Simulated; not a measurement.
What does this script print? It uses the program's Python interface.

The script reads `cso.xyz`:
```text
3
Lattice="2.600716 -3.627861 0.0 2.600716 3.627861 0.0 -0.93099 0.0 4.141623" Properties=species:S:1:pos:R:3 pbc="T T T"
C     2.78763680    0.00000000    1.02855136
S     0.69159456    0.00000000    4.13543127
O     3.67026968    0.00000000    1.80752438
```

`restart_cso.py`
```python
'''Start a denser mesh for CSO from a saved density.'''

import warnings

import dft


def main() -> None:
    warnings.simplefilter('ignore', dft.DeckWarning)

    structure = dft.Crystal.from_extxyz('cso.xyz')

    calc = (
        structure.calculation()
        .occupations(dft.OccupationsMethod.FERMI_DIRAC, width=0.02)
        .scf(tolerance=1e-07)
    )
    coarse = calc.kpoints(*(3, 3, 3)).checkpoint(write='cso.run').run(threads=1, pin='off').report
    warm = calc.kpoints(*(6, 6, 6)).checkpoint(read='cso.run').run(threads=1, pin='off').report
    cold = calc.kpoints(*(6, 6, 6)).run(threads=1, pin='off').report
    for label, summary in (('coarse', coarse), ('fine, from the saved density', warm), ('fine, fresh start', cold)):
        print(f'{label:30s} F = {summary["free_energy_ev"]:.5f} eV  iterations {summary["n_iterations"]}')


if __name__ == '__main__':
    main()
```

`python restart_cso.py` gives:
```text
coarse                         F = -1719.56276 eV  iterations 8
fine, from the saved density   F = -1719.56301 eV  iterations 3
fine, fresh start              F = -1719.56301 eV  iterations 8
```

Caveats:
- Absolute energies stand on the zero of these potentials, so only differences at equal settings mean something. A total without «per atom» is that of the cell as typed.
- No functional is typed, so the default, PBE, holds.
- The structure comes from a database of computed cells and needn't be a stable or known phase.
- Finished in 6 s on 1 thread of Intel(R) Xeon(R) 6975P-C (Granite Rapids), on a shared host, peak memory 0.44 GiB.

(Lines on the test bed's own set-up are left out of the output.)
